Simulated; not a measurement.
The system is Al2O3.

```
CELL_PARAMETERS angstrom
2.39880 1.38495 4.46271
-2.39880 1.38495 4.46271
0.00000 -2.76990 4.46271
ATOMIC_POSITIONS crystal
Al 0.69320 0.69320 0.69320
Al 0.30680 0.30680 0.30680
Al 0.50000 0.50000 0.50000
Al 0.00000 0.00000 0.00000
O 0.10797 0.39604 0.72036
O 0.27964 0.89203 0.60396
O 0.60396 0.27964 0.89203
O 0.39604 0.72036 0.10797
O 0.72036 0.10797 0.39604
O 0.89203 0.60396 0.27964
```

Measurements of this composition are mostly on another form, of space group No. 167.

Base run:

| Quantity | Value |
| --- | --- |
| Program | unnamed code |
| Functional | PBEsol |
| Potentials or basis | built-in PAW |
| Cutoff | 420 eV (not typed: the program's choice for these potentials) |
| k mesh | 7 × 7 × 7 |
| Occupations | fermi-dirac, width 0.05 eV |
| Spin | no spin polarisation |

Its results: band gap on the k mesh 5.96 eV, indirect (least direct gap 5.98 eV); pressure 2.8 GPa; largest force 0.151 eV/Å.

Q: The run is repeated on the same cell with these changes: functional from PBEsol to PBE; cutoff from 420 eV (not typed: the program's choice for these potentials) to 800 eV. What comes out?

A: Band gap on the k mesh 6.07 eV, indirect (least direct gap 6.09 eV); pressure 8.0 GPa; largest force 0.248 eV/Å.

PBE binds less tightly than PBEsol, so the same cell stands under more pressure.

Caveats: the PAW data sets come from PBE, with cores solved anew for the run's functional, which leaves a small shift of forces and pressure (some runs); odd divisions of the mesh miss points on the zone boundary, where band edges often lie, so the gap on the mesh can be too wide (some runs).

Wall time of the runs with 10 atoms in the input: PBE single point, 5.9 s; PBEsol band structure, 7.5 s. They ran on 4 threads of Intel Xeon Platinum 8259CL (Skylake/Cascade Lake). Launch command: `dft run input.yaml --threads 4 --pin off --max-ram 11264MiB --backend cpu --events-out ev --progress --plain --runs-dir out`. Each time covers all that its run computed. The hosts were shared, and the program was a development build.
